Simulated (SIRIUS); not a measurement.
# GaP (P1) in SIRIUS: single point with PBE

Aim: the single point of GaP with PBE.

All numbers are computed with SIRIUS 7.10.0; they aren't measurements. Logs are shortened: lines on timing, memory, paths and dates and some standing lists are left out, and cuts for length are marked. The log counts tension as positive stress, the text compression.

## 1. The cell of the first run

The typed cell holds 2 atoms: a = 3.854 Å, b = 3.854 Å, c = 3.854 Å, α = 60.00°, β = 60.00°, γ = 60.00°.

## 2. Single point, PBE (atoms moved at random, drawn with an rms of 0.05 Å)

Contents of sirius.json:

```json
{
  "control": {
    "processing_unit": "cpu",
    "verbosity": 2,
    "num_bands_to_print": 16,
    "print_forces": true,
    "print_stress": true
  },
  "parameters": {
    "electronic_structure_method": "pseudopotential",
    "xc_functionals": ["XC_GGA_X_PBE", "XC_GGA_C_PBE"],
    "gk_cutoff": 9.0,
    "pw_cutoff": 18.0,
    "ngridk": [8, 8, 8],
    "shiftk": [0, 0, 0],
    "smearing": "fermi_dirac",
    "smearing_width": 0.0018374661,
    "num_bands": 16,
    "num_mag_dims": 0,
    "num_dft_iter": 100,
    "energy_tol": 1e-08,
    "density_tol": 1e-06
  },
  "iterative_solver": {
    "type": "davidson",
    "min_tolerance": 1e-10
  },
  "mixer": {
    "type": "anderson",
    "beta": 0.7,
    "max_history": 8
  },
  "settings": {
    "tol_ne": 1e-10
  },
  "unit_cell": {
    "lattice_vectors": [
      [0.0, 5.149976121136, 5.149976121136],
      [5.149976121136, 0.0, 5.149976121136],
      [5.149976121136, 5.149976121136, 0.0]
    ],
    "atom_coordinate_units": "lattice",
    "atom_types": ["Ga", "P"],
    "atom_files": {
      "P": "P.json",
      "Ga": "Ga.json"
    },
    "atoms": {
      "Ga": [
        [-0.001386, -0.015723, 0.017407]
      ],
      "P": [
        [0.747624, 0.747128, 0.752814]
      ]
    }
  }
}
```

Potentials or basis: PseudoDojo 0.4.1 PBE standard (scalar relativistic).

Command:

```sh
$ upf_to_json P.upf
$ upf_to_json Ga.upf
$ OMP_NUM_THREADS=1 sirius.scf --input=sirius.json --output=out.json --task=0
```

What it wrote:

```text
[info] SIRIUS version : 7.10.0
[info] number of MPI ranks           : 1
[info] MPI grid                      : 1 1
[info] maximum number of OMP threads : 1
[fft] FFT context for density and potential
[fft] =====================================
[fft]   comm size                             : 1
[fft]   plane wave cutoff                     : 18
[fft]   grid size                             : 45 45 45   total : 91125
[fft]   grid limits                           : -22 22   -22 22   -22 22
[fft]   number of G-vectors within the cutoff : 13407
[fft]   local number of G-vectors             : 13407
[fft]   number of G-shells                    : 736
[fft] FFT context for coarse grid
[fft] =====================================
[fft]   comm size                             : 1
[fft]   plane wave cutoff                     : 18
[fft]   grid size                             : 45 45 45   total : 91125
[fft]   grid limits                           : -22 22   -22 22   -22 22
[fft]   number of G-vectors within the cutoff : 13407
[fft]   local number of G-vectors             : 13407
[fft]   number of G-shells                    : 736
[unit cell] lattice vectors
[unit cell]   a1 :       0.0000000000      5.1499761211      5.1499761211
[unit cell]   a2 :       5.1499761211      0.0000000000      5.1499761211
[unit cell]   a3 :       5.1499761211      5.1499761211      0.0000000000
[unit cell] reciprocal lattice vectors
[unit cell]   b1 :      -0.6100208195      0.6100208195      0.6100208195
[unit cell]   b2 :       0.6100208195     -0.6100208195      0.6100208195
[unit cell]   b3 :       0.6100208195      0.6100208195     -0.6100208195
[unit cell] unit cell volume :       273.17795005 [a.u.^3]
[unit cell] 1/sqrt(omega)    :         0.06050304
[unit cell] MT volume        :         0.00000000 ( 0.00%)
[unit cell] IT volume        :       273.17795005 (100.00%)
[unit cell] number of atom types : 2
[unit cell] type id : 0 symbol : Ga mt_radius :  19.010000 num_atoms : 1
[unit cell] type id : 1 symbol :  P mt_radius :  12.970000 num_atoms : 1
[unit cell] total number of atoms : 2
[unit cell] number of symmetry classes : 2
[unit cell] number of PAW atoms : 0
[unit cell] atom id  type id  class id             position                      vector_field
[unit cell] ------------------------------------------------------------------------------------------
[unit cell]      0        0        0     -0.00139  -0.01572   0.01741      0.00000   0.00000   0.00000
[unit cell]      1        1        1      0.74762   0.74713   0.75281      0.00000   0.00000   0.00000
[unit cell] atom id         position (Cartesian, a.u.)
[unit cell] ---------------------------------------------
[... 374 lines left out ...]
[find] xc contribution                :     -23.01357448
[find] ewald contribution             :     -48.23362380
[find] PAW contribution               :       0.00000000
[find] smearing (-TS)                 :      -0.00000000
[find] SCF correction                 :      -0.00000005
[find] Total energy                   :     -83.42810587 (Ha),    -166.85621173 (Ry)
[find] Free energy (E-TS)             :     -83.42810587 (Ha),    -166.85621173 (Ry)
[find] band gap (eV)                  :       1.44420703
[find] Efermi                         :       0.31017847
[find] iteration : 16, RMS : 2.232136131871e-09, energy difference : -4.547473508865e-13
[find] Hartree energy of density residual : 9.846568690916e-16
[find] bands are converged : true
[find] iterative solver converged : true
[find] converged after 17 SCF iterations!
[find] Charges and magnetic moments
[find] --------------------------------------------------------------------------------
[find] total charge          : 18.000000
[find] Energy
[find] --------------------------------------------------------------------------------
[find] valence_eval_sum               :      -1.80585504
[find] <rho|V^{XC}>                   :     -15.74888423
[find] <rho|E^{XC}>                   :     -23.01357448
[find] <mag|B^{XC}>                   :       0.00000000
[find] <rho|V^{H}>                    :      52.24787348
[find] one-electron contribution      :     -38.30484428 (Ha),     -76.60968857 (Ry)
[find] hartree contribution           :      26.12393674
[find] xc contribution                :     -23.01357448
[find] ewald contribution             :     -48.23362380
[find] PAW contribution               :       0.00000000
[find] smearing (-TS)                 :      -0.00000000
[find] SCF correction                 :      -0.00000005
[find] Total energy                   :     -83.42810587 (Ha),    -166.85621173 (Ry)
[find] Free energy (E-TS)             :     -83.42810587 (Ha),    -166.85621173 (Ry)
[find] band gap (eV)                  :       1.44420703
[find] Efermi                         :       0.31017847
[ground_state] === stress tensor components [kbar] ===
[ground_state] === stress_kin ===
[ground_state] -46843.339254   18.099084  -23.775308
[ground_state]    18.099084-46844.207947   -2.765466
[ground_state]   -23.775308   -2.765466-46843.838365
[ground_state] === stress_har ===
[ground_state] -9382.274744 -160.617571  210.926730
[ground_state]  -160.617571-9374.915338   25.326097
[ground_state]   210.926730   25.326097-9378.047536
[ground_state] === stress_ewald ===
[ground_state] 17304.598208 -406.177926  533.132011
[ground_state]  -406.17792617325.791471   66.845891
[ground_state]   533.132011   66.84589117316.775872
[ground_state] === stress_vloc ===
[ground_state]  1990.983486  549.703029 -721.684119
[ground_state]   549.703029 1963.206789  -88.807186
[ground_state]  -721.684119  -88.807186 1975.025636
[ground_state] === stress_xc ===
[ground_state] -7517.898237   -0.867626    1.138341
[ground_state]    -0.867626-7517.843924    0.147418
[ground_state]     1.138341    0.147418-7517.867031
[ground_state] === stress_core ===
[ground_state] 13328.520234   -0.241515    0.318006
[ground_state]    -0.24151513328.536361    0.030905
[ground_state]     0.318006    0.03090513328.529493
[ground_state] === stress_nonloc ===
[ground_state] 31092.009150  -10.291699   13.482701
[ground_state]   -10.29169931092.852322    1.982801
[ground_state]    13.482701    1.98280131092.493854
[ground_state] === stress_us_nl ===
[ground_state] 31092.009150  -10.291699   13.482701
[ground_state]   -10.29169931092.852322    1.982801
[ground_state]    13.482701    1.98280131092.493854
[ground_state] === stress_total ===
[ground_state]   -27.401157  -10.394222   13.538361
[ground_state]   -10.394222  -26.580266    2.760459
[ground_state]    13.538361    2.760459  -26.928075
[ground_state] ==== total Forces in Ha/bohr =====
[ground_state] atom:    0, force:      -0.0017684     -0.0084640      0.0065062
[ground_state] atom:    1, force:       0.0017685      0.0084634     -0.0065056
[ground_state] ==== ultrasoft contribution from Qij =====
[ground_state] atom:    0, force:       0.0000000      0.0000000      0.0000000
[ground_state] atom:    1, force:       0.0000000      0.0000000      0.0000000
[ground_state] ==== non-local contribution from Beta-projector =====
[ground_state] atom:    0, force:      -0.0015672     -0.0073835      0.0056770
[ground_state] atom:    1, force:       0.0010316      0.0025747     -0.0020238
[ground_state] ==== contribution from local potential =====
[ground_state] atom:    0, force:       0.0173975      0.0794475     -0.0610926
[ground_state] atom:    1, force:      -0.0168851     -0.0749161      0.0576497
[ground_state] ==== contribution from core density =====
[ground_state] atom:    0, force:       0.0000717      0.0004171     -0.0003192
[ground_state] atom:    1, force:      -0.0000484     -0.0001402      0.0001095
[ground_state] ==== Ewald forces from ions =====
[ground_state] atom:    0, force:      -0.0176703     -0.0809451      0.0622410
[ground_state] atom:    1, force:       0.0176703      0.0809451     -0.0622410
[~DFT_ground_state] local op. applied: 153876
[~DFT_ground_state] evp. work count: 37966.6
[~DFT_ground_state] number of iterative solver steps: 12730
```

Run time: 7.5 min. Hardware: 1 thread of Arm Neoverse V1, shared host; peak memory 1.7 GiB.

Results:

```
Free energy            : -2270.1944 eV
Pressure               : 2.7 GPa
Largest force          : 0.556 eV/Å
Band gap on the k mesh : 1.44 eV
```

Forces in eV/Å, atoms in the order of the input:
```
Ga  -0.091 -0.435  0.335
P    0.091  0.435 -0.335
```

A k mesh can miss the band edges.
